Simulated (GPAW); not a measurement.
Something may be wrong with this GPAW 26.7.0 calculation of HgSe.

run.py

```python
from ase import Atoms
from ase.dft.bandgap import bandgap
from ase.io import write
from gpaw import GPAW, PW, setup_paths
from gpaw.response.df import DielectricFunction

setup_paths.insert(0, '.')

atoms = Atoms(['Hg', 'Se'],
              cell=[[0.05936, 2.961476, 2.994215],
                    [3.119466, 0.02882, 3.024755],
                    [3.167735, 3.040286, -0.01945]],
              scaled_positions=[[0.0, 0.0, 0.0],
                                [0.75, 0.75, 0.75]],
              pbc=True)

calc = GPAW(mode=PW(500),
            xc='PBE',
            kpts={'size': (4, 4, 4), 'gamma': True},
            occupations={'name': 'fermi-dirac', 'width': 0.001},
            setups={'Hg': 'jth', 'Se': 'jth'},
            nbands=-9,
            convergence={'density': 1e-06},
            maxiter=100,
            txt='gpaw.txt')
atoms.calc = calc
energy = atoms.get_potential_energy()
calc.write('gs.gpw')
write('result.traj', atoms)
print(f'Energy: {energy:.6f} eV')
print('Fermi level:', round(calc.get_fermi_level(), 4), 'eV')
print(f'Gap: {bandgap(calc)[0]:.4f} eV, direct: {bandgap(calc, direct=True)[0]:.4f} eV')

dense = calc.fixed_density(kpts={'size': (5, 5, 5), 'gamma': True},
                           nbands=39, convergence={'bands': 33},
                           update_fermi_level=True, txt='dense.txt')
dense.write('dense.gpw', mode='all')

df = DielectricFunction('dense.gpw', frequencies={'type': 'nonlinear', 'domega0': 0.05, 'omega2': 10},
                        eta=0.15, ecut=3, nbands=33, eshift=1, intraband=False, txt='df.txt')
for direction in ['x', 'y', 'z']:
    df.get_dielectric_function(xc='LR0.2', direction=direction, filename=f'df_{direction}.csv')
    e0, e = df.get_macroscopic_dielectric_constant(xc='LR0.2', direction=direction)
    print(f'{direction}: static eps {e0:.4f} without, {e:.4f} with local fields')
```

Potentials or basis: JTH PAW 2.0, PBE, pw.

Launch:

```console
$ OMP_NUM_THREADS=1 python run.py
```

gpaw.txt:

```text
__  _  _
 | _ |_)|_||  |
 |__||  | ||/\| - 26.7.0

Input parameters:
  mode=PW(ecut=500.0),
  convergence={'density': 1e-06},
  kpts=MonkhorstPack(size=(4, 4, 4), gamma=True),
  maxiter=100,
  nbands=-9,
  occupations=Occupations(name='fermi-dirac', width=0.001),
  setups={'Hg': 'jth', 'Se': 'jth'},
  xc=XC(name='PBE')

Diagonalizing LCAO Hamiltonian
Converting LCAO to pw mode

                      Se

       Hg

Atoms  # Å, Bohr magnetons
|   | symbol |        x |        y |        z |    initial magnetic moments |
|---|--------|----------|----------|----------|-----------------------------|
| 0 |     Hg | 0.000000 | 0.000000 | 0.000000 | ( 0.0000,  0.0000,  0.0000) |
| 1 |     Se | 4.759921 | 4.522937 | 4.499640 | ( 0.0000,  0.0000,  0.0000) |

Unit cell  # Å
[... 142 lines left out ...]
|iter:   3| |   -3.757157 | -1.13 | -1.28 |
|iter:   4| |   -3.736892 | -1.79 | -1.75 |
|iter:   5| |   -3.738409 | -2.60 | -2.11 |
|iter:   6| |   -3.738392c| -3.65 | -2.67 |
|iter:   7| |   -3.738421c| -4.65 | -3.20 |
|iter:   8| |   -3.738427c| -5.37 | -3.59 |
|iter:   9| |   -3.738428c| -5.88 | -4.17 |
|iter:  10| |   -3.738429c| -6.55 | -4.80 |
|iter:  11| |   -3.738429c| -7.05 | -5.02 |
|iter:  12| |   -3.738429c| -7.59c| -5.50 |
|iter:  13| |   -3.738429c| -7.68c| -5.78 |
|iter:  14| |   -3.738429c| -8.08c| -6.28c|

Converged in 14 steps
Energy contributions relative to reference atoms: (reference = -600083.862759)

Energy contributions:
  Kinetic:          11.077995
  Coulomb:          -8.250046
  Zero:              0.089977
  External:          0.000000
  Xc:               -6.656354
  Entropy:          -0.000000
  Spinorbit:         0.000000
  ----------------------------
  Free energy:      -3.738429
  Extrapolated:     -3.738429

dipole moment: (-22.905221, -21.710502, -21.510291)  # |e|*Ang

Fermi level: 3.278
Eigenvalues  # (at kpt = [0.000, 0.000, 0.000])
| band index |      eig [eV] | occ [0-2] |
|------------|---------------|-----------|
|          0 |       -10.259 |     2.000 |
|          1 |        -4.025 |     2.000 |
|          2 |        -3.979 |     2.000 |
|          3 |        -3.950 |     2.000 |
|          4 |        -3.266 |     2.000 |
|          5 |        -3.229 |     2.000 |
[... 10 lines left out ...]
|         16 |        14.894 |     0.000 |
|         17 |        15.322 |     0.000 |

Gap: 0.058 eV
Transition (v -> c):
  (s=0, k=0, n=8, [0.00, 0.00, 0.00]) -> (s=0, k=0, n=9, [0.00, 0.00, 0.00])
No difference between direct/indirect transitions
```

Task: How did it end, and where is the flaw?

Result: The calculation hadn't finished when its time ran out. The input holds a flaw that was put in on purpose: response cutoff far too low.

Run time: the GPAW run behind this (2 atoms in its input) was stopped at its time limit after 2.5 min of wall time on one thread of Arm Neoverse V2. The host was shared with other jobs, which can slow a run.
